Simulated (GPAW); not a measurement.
# C (Fd-3m) in GPAW: a series of runs, part 2 of 2

GPAW 26.7.0. The steps go on from the part before.

## 4. Equation of state, r2SCAN+D3(BJ)

The input, run.py:

```python
from ase.calculators.mixing import SumCalculator
from ase.eos import EquationOfState
from ase.io import Trajectory, read
from ase.units import GPa
from dftd3.ase import DFTD3
from gpaw import GPAW, PW

atoms = read('C.cif')

traj = Trajectory('eos.traj', 'w')
volumes, energies = [], []
for x in [0.94, 0.96, 0.98, 1.0, 1.02, 1.04, 1.06]:
    a = atoms.copy()
    a.set_cell(atoms.cell * x**(1 / 3), scale_atoms=True)
    calc = GPAW(mode=PW(800),
                xc='MGGA_X_R2SCAN+MGGA_C_R2SCAN',
                kpts={'size': (10, 10, 10), 'gamma': True},
                occupations={'name': 'fermi-dirac', 'width': 0.05},
                nbands=11,
                convergence={'density': 1e-05, 'energy': 1e-05},
                maxiter=150,
                txt=f'eos-{x:.2f}.txt')
    a.calc = SumCalculator([calc, DFTD3(method='r2scan', damping='d3bj')])
    energies.append(a.get_potential_energy())
    volumes.append(a.get_volume())
    p = -a.get_stress()[:3].mean() / GPa
    calc.write(f'eos-{x:.2f}.gpw')
    traj.write(a)
    print(f'{x:.2f} {volumes[-1]:10.4f} A^3 {energies[-1]:14.6f} eV {p:9.3f} GPa', flush=True)

v0, e0, B = EquationOfState(volumes, energies, eos='birchmurnaghan').fit()
print(f'V0 = {v0:.4f} A^3, E0 = {e0:.6f} eV, B0 = {B / GPa:.2f} GPa')
```

The input, C.cif:

```cif
data_C
_cell_length_a 2.52206604
_cell_length_b 2.52206604
_cell_length_c 2.52206604
_cell_angle_alpha 60.00000000
_cell_angle_beta 60.00000000
_cell_angle_gamma 60.00000000
_space_group_name_H-M_alt 'P1'
_space_group_name_Hall 'P 1'
_space_group_IT_number 1
loop_
_space_group_symop_operation_xyz
'x,y,z'
loop_
_atom_site_label
_atom_site_type_symbol
_atom_site_symmetry_multiplicity
_atom_site_Wyckoff_symbol
_atom_site_fract_x
_atom_site_fract_y
_atom_site_fract_z
_atom_site_occupancy
C1 C 1 a 0.7500000000 0.7500000000 0.7500000000 1
C2 C 1 a 0.5000000000 0.5000000000 0.5000000000 1
```

Potentials or basis: GPAW PAW data sets (gpaw-data 1.2.1), pw.

Command:

```
> OMP_NUM_THREADS=1 python run.py
```

Standard output:

```text
__  _  _
 | _ |_)|_||  |
 |__||  | ||/\| - 26.7.0

Input parameters:
  mode=PW(ecut=800.0),
  convergence={'density': 1e-05, 'energy': 1e-05},
  kpts=MonkhorstPack(size=(10, 10, 10), gamma=True),
  maxiter=150,
  nbands=11,
  occupations=Occupations(name='fermi-dirac', width=0.05),
  xc=XC(name='MGGA_X_R2SCAN+MGGA_C_R2SCAN')

Diagonalizing LCAO Hamiltonian
Converting LCAO to pw mode

           C
       C

Atoms  # Å, Bohr magnetons
|   | symbol |        x |        y |        z |    initial magnetic moments |
|---|--------|----------|----------|----------|-----------------------------|
| 0 |      C | 3.705871 | 2.139586 | 1.512916 | ( 0.0000,  0.0000,  0.0000) |
| 1 |      C | 2.470581 | 1.426391 | 1.008610 | ( 0.0000,  0.0000,  0.0000) |

Unit cell  # Å
| periodic |        x |        y |        z |  lengths |    angles |
|----------|----------|----------|----------|----------|-----------|
|      yes | 2.470581 | 0.000000 | 0.000000 | 2.470581 | 60.000000 |
|      yes | 1.235290 | 2.139586 | 0.000000 | 2.470581 | 60.000000 |
[... 148 lines left out ...]

Converged in 8 steps
Energy contributions relative to reference atoms: (reference = -2055.256231)

Energy contributions:
  Kinetic:          20.917364
  Coulomb:         -18.465267
  Zero:              0.029904
  External:          0.000000
  Xc:              -22.115201
  Entropy:          -0.000000
  Spinorbit:         0.000000
  ----------------------------
  Free energy:     -19.633200
  Extrapolated:    -19.633200

dipole moment: (3.014010, 1.740139, 1.230464)  # |e|*Ang

Fermi level: 13.991
Eigenvalues  # (at kpt = [0.000, 0.000, 0.000])
| band index |      eig [eV] | occ [0-2] |
|------------|---------------|-----------|
|          0 |       -10.449 |     2.000 |
|          1 |        13.099 |     2.000 |
|          2 |        13.099 |     2.000 |
|          3 |        13.099 |     2.000 |
|          4 |        19.145 |     0.000 |
|          5 |        19.145 |     0.000 |
|          6 |        19.145 |     0.000 |
|          7 |        28.467 |     0.000 |
|          8 |        34.405 |     0.000 |
|          9 |        41.216 |     0.000 |
|         10 |        41.711 |     0.000 |

Gap: 4.529 eV
Transition (v -> c):
  (s=0, k=0, n=3, [0.00, 0.00, 0.00]) -> (s=0, k=24, n=4, [0.40, 0.40, 0.00])
Direct/indirect transitions are different
Direct gap: 6.046 eV
Transition at: (s=0, k=0, n=3, [0.00, 0.00, 0.00])

Stress tensor  # eV/Ang^3
|         x |         y |         z |
|-----------|-----------|-----------|
| -0.172105 |  0.000000 |  0.000000 |
| -0.000000 | -0.172105 |  0.000000 |
|  0.000000 |  0.000000 | -0.172105 |

# Writing to eos-0.94.gpw (mode='')
```

stdout:

```text
0.94    10.6631 A^3     -19.824594 eV    24.664 GPa
0.96    10.8899 A^3     -19.852946 eV    13.590 GPa
0.98    11.1168 A^3     -19.866201 eV     3.522 GPa
1.00    11.3437 A^3     -19.865901 eV    -5.638 GPa
1.02    11.5706 A^3     -19.853199 eV   -13.974 GPa
1.04    11.7974 A^3     -19.829120 eV   -21.553 GPa
1.06    12.0243 A^3     -19.794893 eV   -28.448 GPa
V0 = 11.2235 A^3, E0 = -19.867696 eV, B0 = 455.32 GPa
```

What came out:

```
Equilibrium volume : 5.61 Å³/atom (rough: see the caveat)
Bulk modulus       : 455 GPa (rough)
```

Energy against volume, from the lowest point:
```
volume (Å³/atom)  energy (meV/atom)
           5.332              20.80
           5.445               6.63
           5.558               0.00
           5.672               0.15
           5.785               6.50
           5.899              18.54
           6.012              35.65
```

Caveat: the PAW data sets were made with another functional, which shifts forces and pressure a little.

## 5. Band structure, PBE

The input, run.py:

```python
from ase.dft.bandgap import bandgap
from ase.io import read, write
from gpaw import GPAW

atoms = read('C.cif')

calc = GPAW(mode='lcao',
            h=0.2,
            basis='szp(dzp)',
            xc='PBE',
            kpts={'size': (10, 10, 10), 'gamma': True},
            occupations={'name': 'fermi-dirac', 'width': 0.05},
            convergence={'density': 1e-05, 'energy': 1e-05},
            maxiter=150,
            txt='gpaw.txt')
atoms.calc = calc
energy = atoms.get_potential_energy()
forces = atoms.get_forces()
calc.write('gs.gpw')
write('result.traj', atoms)
print(f'Energy: {energy:.6f} eV')
print('Forces (eV/A):')
print(forces.round(4))
print('Fermi level:', round(calc.get_fermi_level(), 4), 'eV')
print(f'Gap: {bandgap(calc)[0]:.4f} eV, direct: {bandgap(calc, direct=True)[0]:.4f} eV')

path = atoms.cell.bandpath('GXWKGLUWLK,UX', npoints=80, eps=1e-4)
bs_calc = calc.fixed_density(kpts=path, symmetry='off', txt='bands.txt')
bs = bs_calc.band_structure()
bs.write('bs.json')
print(f'Gap on the path: {bandgap(bs_calc)[0]:.4f} eV')
```

C.cif is that of step 4.

Potentials or basis: GPAW PAW data sets (gpaw-data 1.2.1), lcao:szp(dzp).

Command:

```
> OMP_NUM_THREADS=1 python run.py
```

gpaw.txt:

```text
__  _  _
 | _ |_)|_||  |
 |__||  | ||/\| - 26.7.0

Input parameters:
  mode=LCAO(),
  basis={'default': 'szp(dzp)'},
  convergence={'density': 1e-05, 'energy': 1e-05},
  h=0.2,
  kpts=MonkhorstPack(size=(10, 10, 10), gamma=True),
  maxiter=150,
  occupations=Occupations(name='fermi-dirac', width=0.05),
  xc=XC(name='PBE')

           C
       C

Atoms  # Å, Bohr magnetons
|   | symbol |        x |        y |        z |    initial magnetic moments |
|---|--------|----------|----------|----------|-----------------------------|
| 0 |      C | 3.783099 | 2.184173 | 1.544444 | ( 0.0000,  0.0000,  0.0000) |
| 1 |      C | 2.522066 | 1.456116 | 1.029629 | ( 0.0000,  0.0000,  0.0000) |

Unit cell  # Å
| periodic |        x |        y |        z |  lengths |    angles |
|----------|----------|----------|----------|----------|-----------|
|      yes | 2.522066 | 0.000000 | 0.000000 | 2.522066 | 60.000000 |
|      yes | 1.261033 | 2.184173 | 0.000000 | 2.522066 | 60.000000 |
|      yes | 1.261033 | 0.728058 | 2.059258 | 2.522066 | 60.000000 |

Number of symmetries: 24
Symmetry operations  # r_c * U_cc + t_c -> r_c
[... 298 lines left out ...]
|iter:   6| |  -16.994686c|      c| -3.55 |
|iter:   7| |  -16.994686c|      c| -5.71c|

Converged in 7 steps
Energy contributions relative to reference atoms: (reference = -2055.256231)

Energy contributions:
  Kinetic:           0.017091
  Coulomb:          -0.350712
  Zero:              0.282405
  External:          0.000000
  Xc:              -16.943469
  Entropy:          -0.000000
  Spinorbit:         0.000000
  ----------------------------
  Free energy:     -16.994686
  Extrapolated:    -16.994686

dipole moment: (3.212997, 1.855025, 1.311701)  # |e|*Ang

Fermi level: 13.396
Eigenvalues  # (at kpt = [0.000, 0.000, 0.000])
| band index |      eig [eV] | occ [0-2] |
|------------|---------------|-----------|
|          0 |        -9.660 |     2.000 |
|          1 |        11.384 |     2.000 |
|          2 |        11.384 |     2.000 |
|          3 |        11.389 |     2.000 |
|          4 |        17.186 |     0.000 |
|          5 |        17.186 |     0.000 |
|          6 |        17.195 |     0.000 |
|          7 |        25.246 |     0.000 |

Gap: 4.669 eV
Transition (v -> c):
  (s=0, k=0, n=3, [0.00, 0.00, 0.00]) -> (s=0, k=9, n=4, [0.30, 0.30, 0.00])
Direct/indirect transitions are different
Direct gap: 5.797 eV
Transition at: (s=0, k=0, n=3, [0.00, 0.00, 0.00])

Forces  # eV/Ang
|        x |        y |        z |
|----------|----------|----------|
|  0.00000 | -0.00000 |  0.00000 |  # C    0
| -0.00000 |  0.00000 | -0.00000 |  # C    1

# Writing to gs.gpw (mode='')
```

stdout:

```text
Energy: -16.994686 eV
Forces (eV/A):
[[ 0. -0.  0.]
 [-0.  0. -0.]]
Fermi level: 13.3955 eV
Gap: 4.6692 eV, direct: 5.7968 eV
Gap on the path: 4.6438 eV
```

These settings aren't checked as converged: the numbers below hold their error.

What came out:

```
Free energy             : -16.9947 eV
Band gap on the k mesh  : 4.67 eV, indirect (least direct gap 5.80 eV)
Band gap along the path : 4.64 eV, indirect (least direct gap 5.80 eV)
```

Caveat: the real-space grid adds noise to forces; the basis of atomic orbitals isn't converged, which shifts pressures, moduli and gaps.

## 6. Dielectric tensor, PBE

The input, run.py:

```python
import numpy as np
from ase import Atoms
from ase.dft.bandgap import bandgap
from ase.io import write
from gpaw import GPAW, PW
from gpaw.response.df import DielectricFunction

atoms = Atoms(['C', 'C'],
              cell=[[0.0, 1.78337, 1.78337],
                    [1.78337, 0.0, 1.78337],
                    [1.78337, 1.78337, 0.0]],
              scaled_positions=[[0.75, 0.75, 0.75],
                                [0.5, 0.5, 0.5]],
              pbc=True)

calc = GPAW(mode=PW(600),
            xc='PBE',
            kpts={'size': (10, 10, 10), 'gamma': True},
            occupations={'name': 'fermi-dirac', 'width': 0.001},
            nbands=11,
            convergence={'density': 1e-06},
            maxiter=150,
            txt='gpaw.txt')
atoms.calc = calc
energy = atoms.get_potential_energy()
calc.write('gs.gpw')
write('result.traj', atoms)
print(f'Energy: {energy:.6f} eV')
print('Fermi level:', round(calc.get_fermi_level(), 4), 'eV')
print(f'Gap: {bandgap(calc)[0]:.4f} eV, direct: {bandgap(calc, direct=True)[0]:.4f} eV')

for size in [(23, 23, 23), (32, 32, 32)]:
    name = 'x'.join(str(n) for n in size)
    dense = calc.fixed_density(kpts={'size': size, 'gamma': True},
                               nbands=30, convergence={'bands': 24, 'eigenstates': 1e-7},
                               update_fermi_level=True, txt=f'dense-{name}.txt')
    dense.write(f'{name}.gpw', mode='all')
    df = DielectricFunction(f'{name}.gpw', frequencies=np.array([0.0]), hilbert=False, eta=0.001,
                            ecut=80, nbands=24, intraband=False, txt=f'df-{name}.txt')
    for xc in ['RPA', 'ALDA_X', 'LR0.1']:
        for direction in ['x', 'y', 'z', [0, 1, 1], [1, 0, 1], [1, 1, 0]]:
            e0, e = df.get_macroscopic_dielectric_constant(xc=xc, direction=direction)
            print(f'{name} {xc} {direction}: {e0:.4f} without, {e:.4f} with local fields')
```

Potentials or basis: GPAW PAW data sets (gpaw-data 1.2.1), pw.

Command:

```
> OMP_NUM_THREADS=1 python run.py
```

gpaw.txt:

```text
__  _  _
 | _ |_)|_||  |
 |__||  | ||/\| - 26.7.0

Input parameters:
  mode=PW(ecut=600.0),
  convergence={'density': 1e-06},
  kpts=MonkhorstPack(size=(10, 10, 10), gamma=True),
  maxiter=150,
  nbands=11,
  occupations=Occupations(name='fermi-dirac', width=0.001),
  xc=XC(name='PBE')

Diagonalizing LCAO Hamiltonian
Converting LCAO to pw mode

          C
       C

Atoms  # Å, Bohr magnetons
|   | symbol |        x |        y |        z |    initial magnetic moments |
|---|--------|----------|----------|----------|-----------------------------|
| 0 |      C | 2.675055 | 2.675055 | 2.675055 | ( 0.0000,  0.0000,  0.0000) |
| 1 |      C | 1.783370 | 1.783370 | 1.783370 | ( 0.0000,  0.0000,  0.0000) |

Unit cell  # Å
| periodic |        x |        y |        z |  lengths |    angles |
|----------|----------|----------|----------|----------|-----------|
|      yes | 0.000000 | 1.783370 | 1.783370 | 2.522066 | 60.000000 |
|      yes | 1.783370 | 0.000000 | 1.783370 | 2.522066 | 60.000000 |
|      yes | 1.783370 | 1.783370 | 0.000000 | 2.522066 | 60.000000 |

Number of symmetries: 24
Symmetry operations  # r_c * U_cc + t_c -> r_c
|    | kind |            matrix            |
|----|------|------------------------------|
|  0 |  E   |  1, 0, 0,  0, 1, 0,  0, 0, 1 |
|  1 |  σ   |  1, 0, 0,  0, 0, 1,  0, 1, 0 |
|  2 |  σ   |  1, 0,-1,  0, 1,-1,  0, 0,-1 |
|  3 |  C3  |  1, 0,-1,  0, 0,-1,  0, 1,-1 |
|  4 |  C3  |  1,-1, 0,  0,-1, 1,  0,-1, 0 |
|  5 |  σ   |  1,-1, 0,  0,-1, 0,  0,-1, 1 |
[... 107 lines left out ...]
  Fourier metric: weight=20.0, sigma=0.015

occupation numbers:
  Fermi-Dirac:
    width: 0.0010  # eV

poisson solver:
  ecut: 4800.0  # eV

xc functional:
  name: PBE with 2 nearest neighbor stencil

convergence criteria:
- Maximum integral of absolute [dens]ity change: 1e-06 electrons / valence electron
- Maximum [total energy] change in last 3 cyles: 0.0005 eV / valence electron
- Maximum integral of absolute [eigenst]ate change: 4e-08 eV^2 / valence electron
maximum number of iterations: 150

SCF iterations
|iter     | |      energy | eigst |  dens |
|---------|-|-------------|-------|-------|
|iter:   1| |  -18.674413 | +0.07 |       |
|iter:   2| |  -18.605868 | -2.75 | -0.80 |
|iter:   3| |  -18.183724 | -1.62 | -0.83 |
|iter:   4| |  -18.179446 | -2.71 | -1.48 |
|iter:   5| |  -18.180017 | -4.75 | -2.22 |
|iter:   6| |  -18.180019c| -6.58 | -3.31 |
|iter:   7| |  -18.180020c| -8.11c| -4.02 |
|iter:   8| |  -18.180020c| -8.21c| -4.92 |
|iter:   9| |  -18.180020c| -9.22c| -5.50 |
|iter:  10| |  -18.180020c| -9.75c| -5.89 |
|iter:  11| |  -18.180020c|-11.43c| -7.24c|

Converged in 11 steps
Energy contributions relative to reference atoms: (reference = -2055.256231)

Energy contributions:
  Kinetic:          16.642346
  Coulomb:         -15.700337
  Zero:              0.035324
  External:          0.000000
  Xc:              -19.157354
  Entropy:          -0.000000
  Spinorbit:         0.000000
  ----------------------------
  Free energy:     -18.180020
  Extrapolated:    -18.180020

dipole moment: (2.138287, 2.138287, 2.138287)  # |e|*Ang

Fermi level: 13.868
Eigenvalues  # (at kpt = [0.000, 0.000, 0.000])
| band index |      eig [eV] | occ [0-2] |
|------------|---------------|-----------|
|          0 |        -9.413 |     2.000 |
|          1 |        12.065 |     2.000 |
|          2 |        12.065 |     2.000 |
|          3 |        12.065 |     2.000 |
|          4 |        17.664 |     0.000 |
|          5 |        17.664 |     0.000 |
|          6 |        17.664 |     0.000 |
|          7 |        25.408 |     0.000 |
|          8 |        31.376 |     0.000 |
|          9 |        38.580 |     0.000 |
|         10 |        38.744 |     0.000 |

Gap: 4.172 eV
Transition (v -> c):
  (s=0, k=0, n=3, [0.00, 0.00, 0.00]) -> (s=0, k=24, n=4, [0.40, 0.40, 0.00])
Direct/indirect transitions are different
Direct gap: 5.599 eV
Transition at: (s=0, k=0, n=3, [0.00, 0.00, 0.00])
# Writing to gs.gpw (mode='')
```

stdout:

```text
Energy: -18.180020 eV
Fermi level: 13.8681 eV
Gap: 4.1723 eV, direct: 5.5989 eV
23x23x23 RPA x: 5.9459 without, 5.7874 with local fields
23x23x23 RPA y: 5.9459 without, 5.7874 with local fields
23x23x23 RPA z: 5.9459 without, 5.7874 with local fields
[... 22 lines left out ...]
32x32x32 ALDA_X y: 5.9459 without, 5.8361 with local fields
32x32x32 ALDA_X z: 5.9459 without, 5.8361 with local fields
32x32x32 ALDA_X [0, 1, 1]: 5.9459 without, 5.8361 with local fields
32x32x32 ALDA_X [1, 0, 1]: 5.9459 without, 5.8361 with local fields
32x32x32 ALDA_X [1, 1, 0]: 5.9459 without, 5.8361 with local fields
32x32x32 LR0.1 x: 5.9459 without, 5.9780 with local fields
32x32x32 LR0.1 y: 5.9459 without, 5.9780 with local fields
32x32x32 LR0.1 z: 5.9459 without, 5.9780 with local fields
32x32x32 LR0.1 [0, 1, 1]: 5.9459 without, 5.9780 with local fields
32x32x32 LR0.1 [1, 0, 1]: 5.9459 without, 5.9780 with local fields
32x32x32 LR0.1 [1, 1, 0]: 5.9459 without, 5.9780 with local fields
```

df-23x23x23.txt:

```text
FrequencyGridDescriptor(from 0.000 to 0.000 eV, 1 points)
FrequencyGridDescriptor(from 0.000 to 0.000 eV, 1 points)

Calculating chi0 body with:
    Ground state adapter containing:
    Number of spins: 1
    Number of kpoints: 12167
    Number of irreducible kpoints: 364
    Number of completely occupied states: 4
    Number of partially occupied states: 4

[... 158 lines left out ...]
      (4,1)   0.00000000  0.00000000  yes
      (4,2)   0.00000000  0.00000000  yes
      (4,3)   0.00000000  0.00000000  yes
      (4,4)   0.00000084  0.00000003  yes
      In total: 0.9999983427153432 of the surface norm square is covered on average
      In total: 0.9999983427153432 of the surface norm square could be covered on average
[... 226 lines left out ...]
Finished calculating f(G)
Calculating LR kernel with alpha = 0.1
Calculating LR kernel with alpha = 0.1
Calculating LR kernel with alpha = 0.1
Calculating LR kernel with alpha = 0.1
Calculating LR kernel with alpha = 0.1
Calculating LR kernel with alpha = 0.1
```

Results:

* Free energy: -18.1800 eV
* Band gap on the k mesh: 4.17 eV, indirect (least direct gap 5.60 eV)
* Electronic dielectric tensor (diagonal): 5.79

Electronic dielectric tensor:
```
5.79 0.00 0.00
0.00 5.79 0.00
0.00 0.00 5.79
```

Caveat: the long-wavelength limit can be off by a per cent or two. A k mesh can miss the band edges.

## 7. Summary

| task | level | potentials or basis | cutoff (eV) | smearing | band path | band points | data set | response ecut | response k mesh | gap on the mesh (eV) | pressure (GPa) |
| --- | --- | --- | --- | --- | --- | --- | --- | --- | --- | --- | --- |
| band structure | TASK | GPAW PAW data sets (gpaw-data 1.2.1), pw | 800 | fermi-dirac 0.05 eV | GXWKGLUWLK,UX | 60 | - | - | - | 4.38 | 13.4 |
| band structure | PBE | JTH PAW 2.0, PBE, pw | 800 | fermi-dirac 0.05 eV | GXWKGLUWLK,UX | 80 | C jth | - | - | 4.17 | 0.0 |
| equation of state | r2SCAN+D3(BJ) | GPAW PAW data sets (gpaw-data 1.2.1), pw | 800 | fermi-dirac 0.05 eV | - | - | - | - | - | - | - |
| dielectric tensor | PBE | GPAW PAW data sets (gpaw-data 1.2.1), pw | 600 | fermi-dirac 0.001 eV | - | - | - | 80 eV | 32 × 32 × 32 | 4.17 | - |

Alike in all rows: no spin polarisation; cell as given; k mesh 10 × 10 × 10.

Caveats: the PAW data sets were made with another functional, which shifts forces and pressure a little (some runs); the program truncates these outside data sets (some runs); the long-wavelength limit can be off by a per cent or two (some runs).

Absolute energies hang on the potentials; compare differences alone.
